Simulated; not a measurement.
# ZnSnP₂: a line through a two-coordinate scan

Aim: follow the energy of ZnSnP2 (I-42d, No. 122; 8 atoms in the cell) along one coordinate, lattice constant a (and b), with the other held at lattice constant c = 11.563 Å.

Program: an electronic-structure code. Level of theory: DFT PBEsol, scalar-relativistic, plane waves, PAW. These are calculated values, not measurements.

1 further run of the same task is left out (set aside as unsound or not needed).

**Experimental background.**

**Q: What are the cell dimensions?**
A: Reference works give $a = 5.652 \pm 0.001$ Å and $c = 11.305 \pm 0.003$ Å for bulk crystals at room temperature [3], so $c$ equals $2a$ within the uncertainty. Others give $a = 5.651$ Å [1, 2], and the tetragonal cell volume is listed as $0.361$ nm$^3$ [6]. Thermal expansion and zero-point motion make the measured axes longer than those of a static lattice, by a rough $0.2\,\%$.

**Q: How large is the band gap?**
A: The compiled room-temperature value is $1.66$ eV, given as a direct gap [3]; the same figure appears elsewhere, marked $\Gamma$ [2]. An old compiled value of $1.45$ eV [5] lies well below the usual figure for the ordered crystal, near $1.7$ eV. Zn–Sn order varies with growth and affects the gap, so these values are no fine test of a calculation on the ideal crystal. Lattice vibrations lower the measured gap relative to a static one. Spin-orbit coupling lowers it by roughly $0.03$ eV relative to a calculation that omits the coupling.

**Q: What else is known of the electronic levels?**
A: The spin-orbit splitting at the valence-band top is $0.09$ eV at room temperature [4]. Unpolarized electroreflectance places a higher transition at $2.80$ eV [4]. Absorption under pressure shows the fundamental gap rising by $7.5 \times 10^{-6}$ eV/bar [4].

**Q: What are the dielectric constants?**
A: For the ordered form at room temperature, the compiled values are $\varepsilon_\infty = 8.08$ and a static constant of $10.0$ [4]. The first is to be compared with the electronic response alone, the second with the sum of electronic and lattice parts.

**Q: Which lattice vibration is listed?**
A: Infrared reflectivity at room temperature gives a $\Gamma_5$ longitudinal optical mode at $368$ cm$^{-1}$ [4]. A calculated counterpart must include the long-range electric field.

Sources

[1] a printed reference work, on semiconductor property table and Fermi-Dirac integrals
[2] a printed reference work, on semiconductor and metal property tables, Fermi-Dirac integrals
[3] a printed reference work, on structure and electronic properties of II-IV-V2 chalcopyrite semiconductors
[4] a printed reference work, on properties of ternary zinc pnictide chalcopyrite semiconductors
[5] a printed reference work, on properties of tetrahedral and other compound semiconductors
[6] a printed reference work, on thermal and mechanical properties of II-IV-V2 chalcopyrite semiconductors

The runs below aren't set against these values.

## (1) Starting point

Symmetry: I-42d, No. 122, tetragonal system. The conventional cell has a = 5.621 Å, b = 5.621 Å, c = 11.281 Å, α = 90.00°, β = 90.00°, γ = 90.00°. Zn (site symmetry -4) is surrounded by 4 P at 2.36 Å. Sn (site symmetry -4) has 4 P at 2.52 Å as nearest neighbours. Around P (site symmetry 2) lie 2 Zn at 2.36 Å and 2 Sn at 2.52 Å.

Coordinates:

```cif
data_structure
_symmetry_space_group_name_H-M 'I-42d'
_symmetry_Int_Tables_number 122
_cell_length_a 5.6212
_cell_length_b 5.6212
_cell_length_c 11.2815
_cell_angle_alpha 90.000
_cell_angle_beta 90.000
_cell_angle_gamma 90.000
_cell_volume 356.47
loop_
_atom_site_label
_atom_site_type_symbol
_atom_site_symmetry_multiplicity
_atom_site_Wyckoff_symbol
_atom_site_fract_x
_atom_site_fract_y
_atom_site_fract_z
_atom_site_occupancy
Zn1 Zn 4 a 0.00000 0.50000 0.25000 1
Sn1 Sn 4 b 0.50000 0.00000 0.25000 1
P1 P 8 d 0.22549 0.25000 0.12500 1
```

It goes back to an entry of the Materials Project, which need not be the stable form.

It is the result of an earlier relaxation at this level (volume 22.28 Å³/atom; gap on the mesh: 0.80 eV).

## (2) Plan of the line

The energy is mapped over the lattice constants a and c of the conventional cell.

The axes are (1) lattice constant a (and b): 5 values from 5.340 to 5.902 Å; (2) lattice constant c: 5 values from 10.717 to 11.846 Å.

Nothing else is relaxed (fractional coordinates fixed). Energies count from the relaxed crystal. Points are written as (first, second).

## (3) Point (5.340 Å, 11.563 Å)

File input.yaml:

```yaml
crystal:
  lattice:
    - [-2.67005, 2.67005, 5.78175]
    - [2.67005, -2.67005, 5.78175]
    - [2.67005, 2.67005, -5.78175]
  atoms:
    - { symbol: Zn, position: [0.75, 0.25, 0.5] }
    - { symbol: Zn, position: [0.0, 0.0, 0.0] }
    - { symbol: Sn, position: [0.25, 0.75, 0.5] }
    - { symbol: Sn, position: [0.5, 0.5, 0.0] }
    - { symbol: P, position: [0.375, 0.3504879709, 0.4754879709] }
    - { symbol: P, position: [0.6495120291, 0.125, 0.0245120291] }
    - { symbol: P, position: [0.1004879709, 0.625, 0.9754879709] }
    - { symbol: P, position: [0.875, 0.8995120291, 0.5245120291] }
basis:
  ecutwfc: 520.0
kpoints:
  mp_grid: { grid: [8, 8, 8] }
hamiltonian:
  xc: pbesol
scf:
  occupations: { method: gaussian, width: 0.05 }
output:
  forces: true
  stress: true
  eigenvalues: true
```

Launch:

```sh
$ dft run input.yaml --threads 2 --pin off --max-ram 4096MiB --backend cpu --events-out ev --progress --plain --runs-dir out
```

Output (excerpt; [...] marks lines left out):

```text
Warning: RAYON_NUM_THREADS=2 ignored (pool sized by the plan → 2); use --threads N
[...]
Pseudopotentials: kind: paw
Pseudopotential: Zn, paw, valence charge 12, recommended cutoff 420 eV (normal), Zn.paw
Pseudopotential: Sn, paw, valence charge 14, recommended cutoff 420 eV (normal), Sn.paw
Pseudopotential: P, paw, valence charge 5, recommended cutoff 420 eV (normal), P.paw
Functional definition: PBEsol
[...]
Crystal: 8 atoms, lattice volume = 164.876 Å³
Basis set: ecut = 520 eV, 4369 PW (Γ), exchange–correlation on 108×108×108 points (8 copies of the dense FFT grid, shifted against one another)
Bands: 44, of which v1, the nominal top of the filled ones, is band 36 counted from 1 (35 counted from 0)
Symmetry: 8 space group operations
Space group: I-42d (ITA 122), of the structure as read, at distance tolerance 5.5e-5 Å
k-points: 59 of 512 (time reversal used)
[...]
SCF iter   1: F=—  HF=-21422.611661 eV  |F-HF|=—  |Δ(HF+E_count)|=         —  Δρ=3.99e-3  dr2=3.04e-2  ethr=1.77e-3  ⟨swp⟩=10.0  Hψ=13529  notcnv=0  defer=13
[...]
SCF iter   7: F=-21422.598189 eV  HF=-21422.598189 eV  |F-HF|=2.41e-8  |Δ(HF+E_count)|=   9.10e-7  Δρ=6.31e-6  dr2=6.19e-8  ethr=1.39e-10  ⟨swp⟩=10.9  Hψ=15727  notcnv=0
[...]
SCF converged after 7 iterations
Free energy (F): -21422.598189 eV
[...]
E sigma→0 (E₀):  -21422.598189 eV
Fermi energy:    8.995373 eV
[...]
--- Forces (eV/Å), atoms counted from 1 ---
  atom   1  Zn     0.00000000    -0.00000000     0.00000000
  atom   2  Zn     0.00000000    -0.00000000    -0.00000000
  atom   3  Sn     0.00000000    -0.00000000     0.00000000
  atom   4  Sn     0.00000000    -0.00000000    -0.00000000
  atom   5  P     -0.29364773     0.00000000     0.00000000
  atom   6  P     -0.00000000     0.29364773     0.00000000
  atom   7  P     -0.00000000    -0.29364773    -0.00000000
  atom   8  P      0.29364773     0.00000000    -0.00000000
[...]
--- Stress (GPa, compression-positive) ---
        8.473230      -0.000000      -0.000000
       -0.000000       8.473230       0.000000
       -0.000000       0.000000       3.555211
  P = ⅓ Tr σ = 6.8339 GPa (68.339 kbar)
--- Band table (eV; the first three rows and the last of 59) ---
[...]
```

Wall time 22 s (2 threads of Intel Xeon 6975P-C (Granite Rapids), shared host); peak memory 0.83 GiB.

On the map this point reads 49 meV/atom.

## (4) Grid point (5.481 Å, 11.563 Å)

Edit input.yaml of step 3 so:

```diff
@@ -2,5 +2,5 @@
   lattice:
-    - [-2.67005, 2.67005, 5.78175]
-    - [2.67005, -2.67005, 5.78175]
-    - [2.67005, 2.67005, -5.78175]
+    - [-2.7403, 2.7403, 5.78175]
+    - [2.7403, -2.7403, 5.78175]
+    - [2.7403, 2.7403, -5.78175]
   atoms:
```

Launch:

```sh
$ dft run input.yaml --threads 2 --pin off --max-ram 4096MiB --backend cpu --events-out ev --progress --plain --runs-dir out
```

Output (excerpt; [...] marks lines left out):

```text
Warning: RAYON_NUM_THREADS=2 ignored (pool sized by the plan → 2); use --threads N
[...]
Pseudopotentials: kind: paw
Pseudopotential: Zn, paw, valence charge 12, recommended cutoff 420 eV (normal), Zn.paw
Pseudopotential: Sn, paw, valence charge 14, recommended cutoff 420 eV (normal), Sn.paw
Pseudopotential: P, paw, valence charge 5, recommended cutoff 420 eV (normal), P.paw
Functional definition: PBEsol
[...]
Crystal: 8 atoms, lattice volume = 173.666 Å³
Basis set: ecut = 520 eV, 4685 PW (Γ), exchange–correlation on 108×108×108 points (8 copies of the dense FFT grid, shifted against one another)
Bands: 44, of which v1, the nominal top of the filled ones, is band 36 counted from 1 (35 counted from 0)
Symmetry: 8 space group operations
Space group: I-42d (ITA 122), of the structure as read, at distance tolerance 5.6e-5 Å
k-points: 59 of 512 (time reversal used)
[...]
SCF iter   7: F=-21422.908568 eV  HF=-21422.908568 eV  |F-HF|=8.14e-8  |Δ(HF+E_count)|=   1.64e-6  Δρ=6.68e-6  dr2=6.53e-8  ethr=1.39e-10  ⟨swp⟩=11.1  Hψ=15584  notcnv=0
[...]
SCF converged after 7 iterations
Free energy (F): -21422.908568 eV
[...]
E sigma→0 (E₀):  -21422.908568 eV
Fermi energy:    8.237140 eV
[...]
--- Forces (eV/Å), atoms counted from 1 ---
  atom   1  Zn     0.00000000     0.00000000    -0.00000000
  atom   2  Zn     0.00000000     0.00000000    -0.00000000
  atom   3  Sn     0.00000000    -0.00000000    -0.00000000
  atom   4  Sn     0.00000000    -0.00000000    -0.00000000
  atom   5  P     -0.12483913     0.00000000     0.00000000
  atom   6  P     -0.00000000     0.12483913     0.00000000
  atom   7  P     -0.00000000    -0.12483913     0.00000000
  atom   8  P      0.12483913     0.00000000     0.00000000
[...]
--- Stress (GPa, compression-positive) ---
        3.062852      -0.000000      -0.000000
        0.000000       3.062852       0.000000
       -0.000000       0.000000      -0.034239
  P = ⅓ Tr σ = 2.0305 GPa (20.305 kbar)
--- Band table (eV; the first three rows and the last of 59) ---
[...]
```

It took 21 s on 2 threads of Intel Xeon 6975P-C (Granite Rapids), shared host; peak memory 0.85 GiB.

That is 10 meV/atom from the zero.

## (5) Point (5.621 Å, 11.563 Å)

Edit input.yaml of step 4 so:

```diff
@@ -2,5 +2,5 @@
   lattice:
-    - [-2.7403, 2.7403, 5.78175]
-    - [2.7403, -2.7403, 5.78175]
-    - [2.7403, 2.7403, -5.78175]
+    - [-2.8105826831, 2.8105826831, 5.78175]
+    - [2.8105826831, -2.8105826831, 5.78175]
+    - [2.8105826831, 2.8105826831, -5.78175]
   atoms:
```

Launch:

```sh
$ dft run input.yaml --threads 2 --pin off --max-ram 4096MiB --backend cpu --events-out ev --progress --plain --runs-dir out
```

Output (excerpt; [...] marks lines left out):

```text
Warning: RAYON_NUM_THREADS=2 ignored (pool sized by the plan → 2); use --threads N
[...]
Pseudopotentials: kind: paw
Pseudopotential: Zn, paw, valence charge 12, recommended cutoff 420 eV (normal), Zn.paw
Pseudopotential: Sn, paw, valence charge 14, recommended cutoff 420 eV (normal), Sn.paw
Pseudopotential: P, paw, valence charge 5, recommended cutoff 420 eV (normal), P.paw
Functional definition: PBEsol
[...]
Crystal: 8 atoms, lattice volume = 182.689 Å³
Basis set: ecut = 520 eV, 4925 PW (Γ), exchange–correlation on 108×108×108 points (8 copies of the dense FFT grid, shifted against one another)
Bands: 44, of which v1, the nominal top of the filled ones, is band 36 counted from 1 (35 counted from 0)
Symmetry: 8 space group operations
Space group: I-42d (ITA 122), of the structure as read, at distance tolerance 5.7e-5 Å
k-points: 59 of 512 (time reversal used)
[...]
SCF iter   7: F=-21422.954114 eV  HF=-21422.954114 eV  |F-HF|=9.64e-8  |Δ(HF+E_count)|=   2.44e-6  Δρ=7.11e-6  dr2=7.23e-8  ethr=1.39e-10  ⟨swp⟩=11.2  Hψ=15720  notcnv=0
[...]
SCF converged after 7 iterations
Free energy (F): -21422.954114 eV
[...]
E sigma→0 (E₀):  -21422.954114 eV
Fermi energy:    7.417148 eV
[...]
--- Forces (eV/Å), atoms counted from 1 ---
  atom   1  Zn     0.00000000     0.00000000    -0.00000000
  atom   2  Zn     0.00000000     0.00000000    -0.00000000
  atom   3  Sn     0.00000000    -0.00000000    -0.00000000
  atom   4  Sn     0.00000000    -0.00000000    -0.00000000
  atom   5  P      0.01992617     0.00000000     0.00000000
  atom   6  P     -0.00000000    -0.01992617     0.00000000
  atom   7  P     -0.00000000     0.01992617     0.00000000
  atom   8  P     -0.01992617     0.00000000     0.00000000
[...]
--- Stress (GPa, compression-positive) ---
       -1.261982      -0.000000      -0.000000
       -0.000000      -1.261982       0.000000
       -0.000000       0.000000      -2.694929
  P = ⅓ Tr σ = -1.7396 GPa (-17.396 kbar)
--- Band table (eV; the first three rows and the last of 59) ---
[...]
```

Wall time 22 s (2 threads of Intel Xeon 6975P-C (Granite Rapids), shared host); peak memory 0.86 GiB.

On the map this point reads 4.7 meV/atom.

(Part 1 of 2 ends here.)
